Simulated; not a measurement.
# VClO: the effect of Hubbard term

The system is VClO.

```xyz
6
Lattice="3.3000 0.0000 0.0000 0.0000 3.7800 0.0000 0.0000 0.0000 7.9100" Properties=species:S:1:pos:R:3 pbc="T T T"
V     1.6500    0.0000    7.0019
V     0.0000    1.8900    0.9081
Cl    0.0000    0.0000    5.3163
Cl    1.6500    1.8900    2.5937
O     0.0000    0.0000    0.3623
O     1.6500    1.8900    7.5477
```

Alike in all runs:

* Program: an electronic-structure code
* Task: band structure
* Functional: PBEsol
* Potentials or basis: built-in PAW
* Cutoff: 420 eV (not typed: the program's choice for these potentials)
* k mesh: 8 × 7 × 4
* Occupations: fermi-dirac, width 0.05 eV
* Spin: collinear spin, ferromagnetic start
* Starting moments: [2.0, 2.0, 0.0, 0.0, 0.0, 0.0] μB
* Path: [["G", "X", "S", "Y", "G", "Z", "U", "R", "T", "Z"], ["Y", "T"], ["U", "X"], ["S", "R"]]
* Points for each segment of the path: 14
* Hubbard projectors: ortho-atomic (the default)
* Double counting: fll (the default)

| Hubbard term | gap on the mesh (eV) | pressure (GPa) | largest force (eV/Å) |
| --- | --- | --- | --- |
| none | none | -2.8 | 0.29 |
| V d U = 1 eV | ? | ? | ? |
| V d U = 2 eV | 0.67 | 0.2 | 0.04 |
| V d U = 3 eV | 1.33 | 1.1 | 0.12 |
| V d U = 4 eV | 1.96 | 2.1 | 0.21 |
| V d U = 5 eV | 2.56 | 3.0 | 0.29 |
| V d U = 6 eV | 3.02 | 4.0 | 0.38 |
| V d U = 8 eV | 3.64 | 5.9 | 0.57 |

Question: What does the run with Hubbard term V d U = 1 eV give?

Answer: gap on the mesh none; pressure -1.3 GPa; largest force 0.19 eV/Å.

Worked out: A parabola through the other rows of the pressure, of slope 1.27 GPa per eV there, gives -1.3 GPa, against the run's -1.3. The largest force follows no smooth curve through the other rows.

Caveats: the PAW data sets come from PBE, with cores solved anew for the run's functional, which leaves a small shift of forces and pressure; the magnetic or orbital state may not be the lowest (some runs); semilocal functionals often make such compounds metallic where correlation or magnetic order opens a gap, which also shifts bond lengths (some runs).

A k mesh can miss the band edges.

A gap of «none» marks a metal or a gap under the smearing width.

Wall-clock times with 6 atoms in the input: PBEsol band structure, 88 s; PBEsol+U band structure (7 runs), 4.7 to 7.8 min each. They ran on 2 threads of Arm Neoverse N1. Launch command: `dft run input.yaml --threads 2 --pin off --max-ram 5632MiB --backend cpu --events-out ev --progress --plain --runs-dir out`. Each time covers all that its run computed. The hosts were shared with other jobs. The program was a development build.
